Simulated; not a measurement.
Response of CuCl to small distortions

```
Cu Cl
1.0
     3.91000    0.00000    0.00000
    -1.95500    3.38616    0.00000
     0.00000    0.00000    6.42000
Cu Cl
2 2
Direct
  0.33333 0.66667 0.00000
  0.66667 0.33333 0.50000
  0.33333 0.66667 0.38500
  0.66667 0.33333 0.88500
```

Atom numbers follow the list: Cu1, Cu2, Cl3, Cl4.

The geometry is COD entry 9008865, unchecked; take it as a test cell.

Computed with DFT, PBEsol, all-electron LAPW, scalar-relativistic.

Settings: a Γ-centred 12×12×7 k mesh, Fermi–Dirac smearing of 0.03 eV, basis error target 1 meV/atom, no spin polarisation.

The unchanged cell is at -5.89 GPa.

Semilocal functionals give too small gaps.

x, y and z are the Cartesian axes of the cell as listed; fractional coordinates follow a strain, and an engineering shear is twice the off-diagonal strain component.

With equal xy, yz and zx engineering shear strains of -3 %: energy change +2 meV/atom; stress change (xx, yy, zz, yz, xz, xy) 0.10, 0.07, 0.05, 0.40, 0.40, 0.68 GPa, compression positive; change of the force on Cl4 (-0.086, -0.023, -0.011) eV/Å; gap on the k mesh 0.34 → 0.33 eV.

Q: With this change (equal xy, yz and zx engineering shear strains of -1 %), what becomes of the energy and stress and forces and gap?

A: Energy change under 1 meV/atom; stress change (xx, yy, zz, yz, xz, xy) 0.01, 0.01, 0.01, 0.13, 0.13, 0.22 GPa, compression positive; change of the force on Cl4 (-0.025, -0.005, -0.001) eV/Å; gap on the k mesh 0.34 → 0.33 eV.

Time and hardware: 3 timed runs behind this (inputs of 4 atoms) took 2.5 to 16 min of wall time each, on one thread of Arm Neoverse V2. Launch command: `dft run input.yaml --threads 1 --pin off --max-ram 6144MiB --backend cpu --events-out ev --progress --plain --runs-dir out`. The hosts were shared, so the times are rough. The program was a development build.
